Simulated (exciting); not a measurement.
**SiC (Moissanite 3C) under changes of volume**

One of the cells (10.346 Å³/atom); the others are scaled copies at fixed shape and fractional positions:

```
Si C
1.0
     0.00000    2.17900    2.17900
     2.17900    0.00000    2.17900
     2.17900    2.17900    0.00000
Si C
1 1
Direct
  0.00000 0.00000 0.00000
  0.75000 0.75000 0.75000
```

```yaml
Program: exciting sodium
Functional: SOGGA exchange with PBE correlation
Potentials_or_basis: all-electron LAPW+lo, shipped species files, valence relativity iora*
rgkmax: 7.5
k_mesh: 5 × 5 × 5
Occupations: methfessel-paxton, width 0.05 eV
Spin: no spin polarisation
```

| volume (Å³/atom) | energy over the lowest point (meV/atom) | gap on the mesh (eV) |
| --- | --- | --- |
| 9.932 | ? | ? |
| 10.139 | 1.75 | 1.59 |
| 10.346 | 0.00 | 1.59 |
| 10.553 | 3.99 | 1.60 |
| 10.967 | 27.14 | 1.62 |

Problem. What does the run at 9.932 Å³/atom give?

Solution. Energy over the lowest point 9.82 meV/atom; gap on the mesh 1.58 eV.

Worked out: A Birch-Murnaghan fit of order 2 (a polynomial in V^(-2/3)) to the other rows has its minimum at 10.30 Å³/atom with B0 = V·E''(V) = 226 GPa. It gives 9.88 meV/atom at 9.932 Å³/atom, against the run's 9.82. A straight line through the other rows of the gap, of slope 0.407 eV per unit of ln V, extrapolates to 1.58 eV, against the run's 1.58.

Caveats: all runs use coarse meshes; an odd mesh through Γ misses points on the zone boundary, where band edges often lie.

Timing: 5 timed runs behind this (inputs of 2 atoms) took 58 s to 2.5 min of wall time each (median 66 s), on one thread of Arm Neoverse V1. Launch command: `OMP_NUM_THREADS=1 exciting_smp`. The hosts were shared, so the times are rough.
